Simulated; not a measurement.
The calculation used DFT PBE, scalar-relativistic, plane waves, PAW. Settings: cutoff 420 eV, Γ-centred meshes spaced at most about 0.3 Å⁻¹, and about 0.25 Å⁻¹ or finer for metals (2π included), Gaussian smearing. No spin polarisation.

Temperature and zero-point effects are left out.

Question: Order these relaxed structures of TePtSe by energy, lowest first, with the energy over the lowest of them.
A.

```
Te Pt Se
1.0
     3.88105    0.00000    0.00000
     0.00000    3.88105    0.00000
     0.00000    0.00000    9.16245
Te Pt Se
2 2 2
Direct
  0.00000 0.50000 0.77972
  0.50000 0.00000 0.22028
  0.00000 0.00000 0.00000
  0.50000 0.50000 0.00000
  0.00000 0.50000 0.35844
  0.50000 0.00000 0.64156
```

B.

```
Te Pt Se
1.0
     3.95144    0.00000    0.00000
    -1.97572    3.42205    0.00000
     0.00000    0.00000    5.23856
Te Pt Se
1 1 1
Cartesian
  0.0000 0.0000 1.3467
  0.0000 2.2814 5.1947
  1.9757 1.1407 3.9357
```

C.

```
Te Pt Se
1.0
     4.00177    0.00000    0.00000
     0.00000    4.00177    0.00000
     0.00000    0.00000    8.74119
Te Pt Se
2 2 2
Direct
  0.50000 0.00000 0.94947
  0.00000 0.50000 0.05053
  0.00000 0.50000 0.34685
  0.50000 0.00000 0.65316
  0.00000 0.50000 0.62910
  0.50000 0.00000 0.37090
```

D.

```
Te Pt Se
1.0
     4.51275    0.00000    0.00000
    -2.25638    3.90816    0.00000
     0.00000    0.00000    3.99910
Te Pt Se
1 1 1
Direct
  0.00000 0.00000 0.00000
  0.33333 0.66667 0.00000
  0.66667 0.33333 0.50000
```

E.

```
Te Pt Se
1.0
     5.07697    0.00000    0.00000
     0.00000    2.90649    0.00000
    -1.69553    0.00000    5.21472
Te Pt Se
1 1 1
Direct
  0.00000 0.00000 0.50000
  0.00000 0.00000 0.00000
  0.50000 0.00000 0.00000
```

Answer: B (0 meV/atom), C (331 meV/atom), A (466 meV/atom), E (492 meV/atom), D (778 meV/atom). Forms: B P3m1; C P4/nmm; A P4/nmm; E P2/m; D P-6m2. Counting Se or Te atoms around Pt (for each partner element, those within 1.25 times its shortest distance or 1.15 times the sum of covalent radii, where it is the nearest in units of that sum or under 1.3; a plus sign parts groups by distance over the sum of covalent radii): B has Pt 6; C has Pt 2+4; A has Pt 4; E has Pt 4; D has Pt 3+6. C holds Te–Te nets (shortest 2.96 Å); E holds Te–Te chains (shortest 2.91 Å) (bonds between like non-metal atoms; other contacts aren't counted). Origin: A, C, D and E, invented; B, reached from a Materials Project cell, among other starts.

The k mesh leaves some 4 meV/atom of noise in the energy of each metallic cell. Weakly bound directions are ill-defined at this level, which has no dispersion term (P3m1, P4/nmm at 23.0 Å³/atom, P-6m2), and this can change margins and order among such cells. These runs have no spin–orbit coupling, which can matter for Pt and Te. Cells relaxed within their symmetry can be saddle points. Some candidate types were left out of the draw beforehand, so a known form may be missing.
